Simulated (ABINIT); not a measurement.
Runs of ABINIT 10.8.3 (patched build) on CeO2. It takes space group Fm-3m (No. 225, cubic). Conventional cell: a = 5.407 Å, b = 5.407 Å, c = 5.407 Å, α = 90.00°, β = 90.00°, γ = 90.00°. Ce (site symmetry m-3m) has 8 O at 2.34 Å as nearest neighbours. O (site symmetry -43m) is surrounded by 4 Ce at 2.34 Å. 

| level | potentials or basis | k mesh | mesh quality | gap on the mesh (eV) | pressure (GPa) | moment (μB) |
| --- | --- | --- | --- | --- | --- | --- |
| LDA | JTH PAW LDA v2.0 | 4 × 4 × 4 | coarse | 1.91 | -2.3 | 0.00 |
| PBE | JTH PAW PBE v2.0 | 7 × 7 × 7 | not flagged | (a) | 8.8 | 0.00 |
| LDA | JTH PAW LDA v2.0 | 5 × 5 × 5 | not flagged | 2.06 | -2.3 | 0.00 |
| PBEsol | JTH PAW PBE v2.0 | 4 × 4 × 4 | coarse | (b) | 2.0 | 0.00 |
| PBEsol | JTH PAW PBE v2.0 | 5 × 5 × 5 | not flagged | 2.11 | 2.0 | 0.00 |

Alike in all rows: task single point; spin collinear, ferromagnetic start; cell as given; cutoff (eV) 680; smearing fermi-dirac 0.05 eV.

Task: Estimate the missing entries.

Result: (a) 1.98; (b) 1.95.

Caveats: some runs use coarse meshes; the magnetic or orbital state may not be the lowest; small starting moments can end in a higher magnetic state in this program; spin-orbit coupling is left out, which moves the levels of the heavy elements; without U or exact exchange the f levels are misplaced, which can shift volumes; an odd mesh through Γ misses points on the zone boundary, where band edges often lie (some runs); the PAW data sets were made with another functional, which shifts forces and pressure a little (some runs).

A k mesh can miss the band edges, and the runs leave out spin-orbit coupling on Ce.

Not every run made on this cell is shown here.

Wall time of the runs with 3 atoms in the input: LDA single point (2 runs), 67 to 95 s each; PBEsol single point (2 runs), 2.5 to 2.6 min each; PBE single point, 3.4 min. They ran on one thread of Arm Neoverse V1. Launch command: `abinit run.abi > log 2>&1`. This isn't a like-for-like benchmark. The hosts were shared with other jobs.
